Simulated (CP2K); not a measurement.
**Cu3Pt under changes of volume**

One of the cells (12.766 Å³/atom); the others are scaled copies at fixed shape and fractional positions:

```
CELL_PARAMETERS angstrom
3.71000 0.00000 0.00000
0.00000 3.71000 0.00000
0.00000 0.00000 3.71000
ATOMIC_POSITIONS crystal
Pt 0.00000 0.00000 0.00000
Cu 0.50000 0.50000 0.00000
Cu 0.50000 0.00000 0.50000
Cu 0.00000 0.50000 0.50000
```

| Quantity | Value |
| --- | --- |
| Program | CP2K 2026.2 |
| Functional | LDA |
| Potentials or basis | GTH_POTENTIALS Pt GTH-PADE-q18, Cu GTH-PADE-q11; TZVP-MOLOPT-PBE-GTH basis |
| Density cutoff | 6123 eV |
| k mesh | 7 × 7 × 7 |
| Occupations | fermi-dirac, width 0.0259 eV |
| Spin | no spin polarisation |

```csv
volume (Å³/atom),energy over the lowest point (meV/atom),pressure (GPa)
12.000,0.00,-1.4
12.256,5.63,-5.7
12.511,17.82,-9.6
12.766,35.91,-13.1
13.022,?,?
13.277,87.18,-19.0
13.532,119.31,-21.5
```

Question: What does the run at 13.022 Å³/atom give?

Answer: Energy over the lowest point 59.23 meV/atom; pressure -16.2 GPa.

Worked out: A Birch-Murnaghan fit of order 3 (a polynomial in V^(-2/3)) to the other rows has its minimum at 11.93 Å³/atom, just outside them, with B0 = V·E''(V) = 223 GPa and B' = 4.4. It gives 59.25 meV/atom at 13.022 Å³/atom, against the run's 59.23, and -dE/dV = -16.2 GPa, against -16.2.

Energies are extrapolated to zero smearing.

Caveats: the basis of atomic orbitals isn't converged, which shifts pressures, moduli and gaps.

Run times: 7 timed runs behind this (LDA single point; inputs of 4 atoms) took 1.7 to 3 min of wall time each (median 2 min), on 2 MPI ranks of Intel Xeon Platinum 8488C (Sapphire Rapids). Launch command: `OMP_NUM_THREADS=1 mpirun -n 2 cp2k.psmp -i cu3pt_eos.inp -o cu3pt_eos.out`. The hosts were shared with other jobs.
